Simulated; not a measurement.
CaP$_{2}$Pd$_{2}$: what changed settings do

All trials start from this input:

```yaml
crystal:
  lattice:
    - [-2.0777256697, 2.0777256697, 4.8353414836]
    - [2.0777256697, -2.0777256697, 4.8353414836]
    - [2.0777256697, 2.0777256697, -4.8353414836]
  atoms:
    - { symbol: Ca, position: [0.0, 0.0, 0.0] }
    - { symbol: P, position: [0.61189868, 0.61189868, 0.0] }
    - { symbol: P, position: [0.38810132, 0.38810132, 0.0] }
    - { symbol: Pd, position: [0.75, 0.25, 0.5] }
    - { symbol: Pd, position: [0.25, 0.75, 0.5] }
basis:
  ecutwfc: 420
kpoints:
  mp_grid: { grid: [6, 6, 6] }
hamiltonian:
  xc: pbe
scf:
  occupations: { method: gaussian, width: 0.1 }
output:
  forces: true
  stress: true
  eigenvalues: true
```

Command:

```bash
dft run input.yaml --threads 1 --pin off --max-ram 1331MiB --backend cpu --events-out ev --progress --plain --runs-dir out
```

The run converges in 8 SCF iterations on 30 irreducible k-points: pressure 1.85 GPa, largest force 0.142 eV/Å, no gap.

Settings here are deliberately varied, not converged. Each trial's input is given as a difference from the reference's; energies are extrapolated to zero smearing where there is one, and pressure is positive in compression. Charged cells sit in a uniform background, and their pressures hang on that convention.

Problem. Trial 1:

```diff
 kpoints:
-  mp_grid: { grid: [6, 6, 6] }
+  mp_grid: { grid: [2, 2, 2], shift: [0.25, 0.25, 0.25] }
 hamiltonian:
+  hubbard:
+    sites: [{ species: Pd, l: d, u: 7.6, j: 0.8 }]
+    projectors: atomic
 output:
+  dos: {}
```

What happens?

Solution. The run converges in 10 SCF iterations on 2 irreducible k-points: pressure 2.80 GPa, largest force 0.222 eV/Å, no gap. It warns that the count of filled bands differs between k-points. Under a U the state reached may not be the lowest.

Problem. Trial 2:

```diff
 basis:
-  ecutwfc: 420
+  ecutwfc: 30
 scf:
+  n_extra_bands: 1
+  max_iter: 74
```

What does the program give?

Solution. The program refuses the input:

```text
Error: inconsistent input (scf.n_extra_bands, basis.ecutwfc, kpoints): n_bands = 29 exceeds the smallest per-k basis n_pw = 24 (k-point 29, counted from 0 among those solved) — raise basis.ecutwfc
```

Next try, with these keys changed back:

```diff
 basis:
-  ecutwfc: 30
+  ecutwfc: 420
```

The run converges in 7 SCF iterations on 30 irreducible k-points: the reference's energy to 0.01 meV per atom, pressure 1.85 GPa, largest force 0.142 eV/Å, no gap.

Problem. Trial 3:

```diff
 kpoints:
-  mp_grid: { grid: [6, 6, 6] }
+  mp_grid: { grid: [4, 4, 4] }
 hamiltonian:
+  dispersion: d4
 scf:
-  occupations: { method: gaussian, width: 0.1 }
+  occupations: { method: cold, width: 0.0024 }
```

How does this run end?

Solution. The run converges in 6 SCF iterations on 13 irreducible k-points: pressure -1.85 GPa, largest force 0.134 eV/Å, no gap.

Problem. Trial 4:

```diff
 basis:
-  ecutwfc: 420
+  ecutwfc: "14 Ha"
```

What does the program give?

Solution. The run converges in 8 SCF iterations on 30 irreducible k-points: energy 0.95 meV per atom above the reference, pressure 1.86 GPa, largest force 0.142 eV/Å, no gap. It warns that the cutoff lies under the recommended one, 420 eV for these potentials.

Problem. Trial 5:

```diff
 basis:
-  ecutwfc: 420
+  ecutwfc: "10 Ha"
 kpoints:
-  mp_grid: { grid: [6, 6, 6] }
+  mp_grid: { kspacing: 0.94 }
 scf:
-  occupations: { method: gaussian, width: 0.1 }
+  occupations: { method: fermi_dirac, width: "0.005 Ry" }
+  mixing: { ndim: 20 }
+  initial_density: { chi_scale: 0, normalization: atom }
+  max_iter: 68
+relax:
+  adjacent_minimum: "off"
+  constraints: [{ sites: [0, 1, 2, 3, 4] }]
```

What happens?

Solution. The program refuses the input:

```text
Error: invalid value for `relax.constraints`: every degree of freedom is frozen — there is nothing to relax (a `cell:` block would make this a fixed-fractional-coordinate cell relaxation)
```

Next try, with these keys changed back:

```diff
-relax:
-  adjacent_minimum: "off"
-  constraints: [{ sites: [0, 1, 2, 3, 4] }]
```

The run converges in 8 SCF iterations on 6 irreducible k-points: energy 347 meV per atom above the reference, pressure 1.83 GPa, largest force 0.370 eV/Å, no gap. It warns that the cutoff lies under the recommended one, 420 eV for these potentials.

Problem. Trial 6:

```diff
 kpoints:
-  mp_grid: { grid: [6, 6, 6] }
+  mp_grid: { grid: [5, 4, 1] }
 scf:
+  n_extra_bands: 20
```

What does the program give?

Solution. The run converges in 8 SCF iterations on 11 irreducible k-points: energy 12.7 meV per atom below the reference, pressure 1.44 GPa, largest force 0.779 eV/Å, no gap. It warns that the mesh lowers the symmetry.

Problem. Trial 7:

```diff
 kpoints:
-  mp_grid: { grid: [6, 6, 6] }
+  mp_grid: { grid: [2, 2, 2], shift: [0, 0, 0.5] }
 hamiltonian:
+  dispersion: d4
```

What happens?

Solution. The run converges in 7 SCF iterations on 3 irreducible k-points: pressure -1.01 GPa, largest force 0.825 eV/Å, no gap. It warns that the mesh lowers the symmetry.

Problem. Trial 8:

```diff
 basis:
-  ecutwfc: 420
+  ecutwfc: "25 Ry"
 kpoints:
-  mp_grid: { grid: [6, 6, 6] }
+  mp_grid: { grid: [3, 1, 4] }
```

What happens?

Solution. The run converges in 7 SCF iterations on 7 irreducible k-points: energy 0.53 meV per atom below the reference, pressure 1.24 GPa, largest force 0.652 eV/Å, no gap. It warns that the cutoff lies under the recommended one, 420 eV for these potentials; that the mesh lowers the symmetry.

Problem. Trial 9:

```diff
+total_charge: 1
 kpoints:
-  mp_grid: { grid: [6, 6, 6] }
+  mp_grid: { grid: [2, 2, 2] }
 scf:
-  occupations: { method: gaussian, width: 0.1 }
+  occupations: { method: cold, width: 1.7 }
+  max_iter: 90
```

What happens?

Solution. The run converges in 10 SCF iterations on 4 irreducible k-points: pressure -0.44 GPa (with the neutralising background of the charged cell), largest force 1.475 eV/Å, no gap.

Problem. Trial 10:

```diff
-basis:
-  ecutwfc: 420
+basis: {}
 kpoints:
-  mp_grid: { grid: [6, 6, 6] }
+  mp_grid: { grid: [2, 2, 2] }
+magnetization:
+  spin_polarized: true
+  initial_magnetization: 5.0
+  spin_locking: { lock_magnetization: hard }
```

How does this run end?

Solution. The run converges in 10 SCF iterations on 4 irreducible k-points: energy 1.14 eV per atom above the reference, pressure 15.77 GPa, largest force 1.464 eV/Å, no gap, cell moment 5.00 μB. It warns that the SCF threshold is loose for the stress.

Problem. Trial 11:

```diff
 hamiltonian:
-  xc: pbe
+  xc: pbesol
```

What happens?

Solution. The run converges in 7 SCF iterations on 30 irreducible k-points: pressure -3.27 GPa, largest force 0.400 eV/Å, no gap.

Problem. Trial 12:

```diff
 kpoints:
-  mp_grid: { grid: [6, 6, 6] }
+  mp_grid: { grid: [2, 2, 2] }
 hamiltonian:
-  xc: pbe
+  xc: pw92
```

What happens?

Solution. The run converges in 7 SCF iterations on 4 irreducible k-points: pressure -7.92 GPa, largest force 0.735 eV/Å, no gap.

Run times: 13 of the runs behind this (inputs of 5 atoms) took 4.1 to 20 s of wall time each (median 8.8 s), on one thread (processor not recorded). Among them: PBE+D4 single point (2 runs), 6 to 8.5 s each; PBE+U single point, 9.8 s; PBE single point (8 runs), 4.1 to 15 s each; PBEsol single point, 20 s. The times give a sense of scale, and aren't a controlled comparison. The program was a development build.
